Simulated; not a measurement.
Relaxed bulk TaGa3, space group I4/mmm (No. 139):

```
Ta Ga
1.0
    -1.91470    1.91470    4.37779
     1.91470   -1.91470    4.37779
     1.91470    1.91470   -4.37779
Ta Ga
1 3
Direct
  0.00000 0.00000 0.00000
  0.75000 0.25000 0.50000
  0.25000 0.75000 0.50000
  0.50000 0.50000 0.00000
```

Miller indices refer to the conventional cell of I4/mmm (No. 139), a = 3.829 Å, b = 3.829 Å, c = 8.756 Å, α = 90.00°, β = 90.00°, γ = 90.00°.

The (001) slab of 6 planes, 10.9 Å thick with 15 Å of vacuum as cut; outer planes TaGa (top) and Ga (bottom).

Method: DFT PBE, scalar-relativistic, plane waves, PAW. Settings: cutoff 420 eV, Γ-centred mesh 9×9×1 on the computed 12-atom cell, Gaussian smearing of 0.10 eV; no spin polarisation. A dipole correction removes the field between periodic images along c.

The work function is left out: read from the slab's Fermi level and from the bulk's it differs by over 0.3 eV, so the slab is too thin for it. The slab's inner planes relax by over 3 % too, so it holds no bulk-like region.

With the atoms at the bulk's places:

```json
{
 "Surface energy (mean of both faces)": "1.50 J/m²",
 "Dipole of the slab along +c, per cell": "0.0062 e·Å"
}
```

Task: What changes when all atoms relax?

Result: The energy falls by 0.308 J/m² a face, and the largest move is 0.46 Å.

```
Surface energy (mean of both faces)   : 1.19 J/m²
Dipole of the slab along +c, per cell : 0.0134 e·Å
```

```tsv
plane (bottom to top)	atoms	spacing to next, bulk (Å)	relaxed (Å)	change (%)	rumpling (Å)
1	Ga2	2.189	2.266	+3.5	0.000
2	TaGa	2.189	2.260	+3.3	0.218
3	Ga2	2.189	2.237	+2.2	0.000
4	TaGa	2.189	2.238	+2.2	0.084
5	Ga2	2.189	2.311	+5.6	0.000
6	TaGa				0.527
```

With no bulk-like middle, the error of these values can't be bounded. Other terminations of this plane can be more stable.

Spin-orbit coupling is left out, which matters for the bands of heavy elements.

γ = (E_slab − N·E_bulk)/2A = 2.173 eV / (2 × 14.66 Å²) = 74.1 meV/Å² = 1.19 J/m², with N = 12 atoms. The top plane, flat in the bulk, buckles with Ga 0.53 Å above Ta. The faces differ by 0.16 eV because the slab carries a dipole: a dipole layer of p per area A shifts the vacuum level by e·p/(ε0·A) = 180.95 V·Å × 0.0134 e·Å / 14.66 Å² = 0.17 eV.

Relaxation lowers the mean surface energy from 1.50 to 1.19 J/m², and the most striking structural change is the buckling of the TaGa face. All five interplanar spacings grow, whereas many simple metal surfaces contract at the outermost layer. At the top, however, the expansion is probably misleading: if the spacings refer to plane averages, Ta actually sinks towards the Ga plane below while Ga moves outwards.

This fits the bonding. Ta has a partly filled d shell and forms strong, directional d–p bonds with Ga, so on losing neighbours it gains by shortening its remaining back-bonds. Ga, whose elemental surface energy is much lower, tolerates the exposed site better. The buckling thus suggests a first step towards a Ga-covered surface, though no segregation or exchange of atoms was tested.

The larger dipole after relaxation reflects the difference between two unlike faces, so it doesn't give the direction of Ta–Ga charge transfer at either one. Likewise, the averaged surface energy can't show which of the two terminations is favoured.

Wall-clock times, where recorded: PBE single point (2 runs, 4 to 12 atoms), 1.6 to 4.2 s each; PBE cell relaxation (4 atoms), 15 s; PBE relaxation (12 atoms), 39 s. They ran on 4 threads of AMD EPYC 9R45 (Zen 5). Launch command: `dft run input.yaml --threads 4 --pin off --max-ram 10240MiB --backend cpu --events-out ev --progress --plain --runs-dir out`. This isn't a like-for-like benchmark. The hosts were shared with other jobs. The program was a development build.
